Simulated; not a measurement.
# Relaxing Ca5Ga3

The calculation used DFT PBE, scalar-relativistic, plane waves, PAW. Cutoff 420 eV, Γ-centred k mesh, Gaussian smearing, no spin polarisation in the final step.

A relaxed cell is given with its space group left out.

```
CELL_PARAMETERS angstrom
-3.97303 3.97303 7.46702
3.97303 -3.97303 7.46702
3.97303 3.97303 -7.46702
ATOMIC_POSITIONS crystal
Ca 0.50000 0.50000 0.00000
Ca 0.00000 0.00000 0.00000
Ca 0.53298 0.03298 0.85418
Ca 0.17881 0.67881 0.14582
Ca 0.03298 0.17881 0.50000
Ca 0.67881 0.53298 0.50000
Ca 0.46702 0.96702 0.14582
Ca 0.82119 0.32119 0.85418
Ca 0.96702 0.82119 0.50000
Ca 0.32119 0.46702 0.50000
Ga 0.25000 0.25000 0.00000
Ga 0.75000 0.75000 0.00000
Ga 0.88868 0.38868 0.27737
Ga 0.11132 0.61132 0.72263
Ga 0.38868 0.11132 0.50000
Ga 0.61132 0.88868 0.50000
```

The zero of energy is the elements' standard structures at the same level; no fitted shifts are applied.

Q: What space group does it have?

A: I4/mcm (No. 140). Conventional cell: a = 7.946 Å, c = 14.934 Å. Ca on Wyckoff site c (2 atoms of the primitive cell) has 4 Ga at 3.21 Å, 8 Ca at 3.63 Å and 2 Ga at 3.73 Å; around Ca on Wyckoff site l (8 atoms of the primitive cell) lie 5 Ga at 3.19–3.33 Å and 3 Ca at 3.56–3.63 Å (next Ca at 3.98 Å); Ga on Wyckoff site a (2 atoms of the primitive cell) is coordinated by 8 Ca at 3.33 Å and 2 Ca at 3.73 Å; Ga on Wyckoff site h (4 atoms of the primitive cell) has 1 Ga at 2.50 Å and 8 Ca at 3.19–3.21 Å.

Q: What is its formation energy per atom?

A: -0.38 eV/atom.

Q: Is it a metal?

A: Yes, bands cross the Fermi level on the 8×8×8 mesh.

The final run used a 8×8×8 mesh on its 16-atom cell and 0.10 eV smearing. The k mesh leaves about 4 meV/atom of noise in metals.

Cost: 2 runs of about 13 core-minutes in all, on AMD EPYC 7R43 (Zen 3) (shared hosts).